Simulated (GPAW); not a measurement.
The system is ScF3.

```xyz
4
Lattice="4.0125 0.0000 0.0000 0.0000 4.0125 0.0000 0.0000 0.0000 4.0125" Properties=species:S:1:pos:R:3 pbc="T T T"
Sc    0.0000    0.0000    0.0000
F     0.0000    0.0000    2.0062
F     0.0000    2.0062    0.0000
F     2.0062    0.0000    0.0000
```

```yaml
Program: GPAW 26.7.0
Task: relaxation of cell and atoms
Functional: revPBE
Potentials_or_basis: the program's PAW data sets (release 1.2.1) made for this functional
Cutoff: 800 eV
Basis: pw
k_mesh: 7 × 7 × 7
Occupations: fermi-dirac, width 0.05 eV
Spin: no spin polarisation
```

At the start: pressure 4.8 GPa; volume 16.15 Å³/atom.

Q: Where does the relaxation end?

A: Over 4 steps the energy falls by 18.7 meV/atom and the volume is 16.95 Å³/atom (+5.0 %); space group Pm-3m (No. 221, to 0.05 Å).

The path:
| step | energy change (eV) | largest force (eV/Å) | pressure (GPa) | volume (Å³) |
| --- | --- | --- | --- | --- |
| 1 | 0.0000 | 0.0000 | 4.80 | 64.60 |
| 2 | -0.0125 | 0.0000 | 4.24 | 64.94 |
| 3 | -0.0731 | 0.0000 | 0.21 | 67.65 |
| 4 | -0.0747 | 0.0000 | 0.01 | 67.80 |

Final structure:
```
Sc F
1.0
     4.07765    0.00000    0.00000
     0.00000    4.07765    0.00000
     0.00000    0.00000    4.07765
Sc F
1 3
Direct
  0.00000 0.00000 0.00000
  0.00000 0.00000 0.50000
  0.00000 0.50000 0.00000
  0.50000 0.00000 0.00000
```

Caveat: the real-space grid changes only in steps as the cell moves.

Time and hardware: the revPBE cell relaxation behind this (4 atoms in its input) needed 2 min on one thread of Arm Neoverse V2. The host was shared with other jobs.
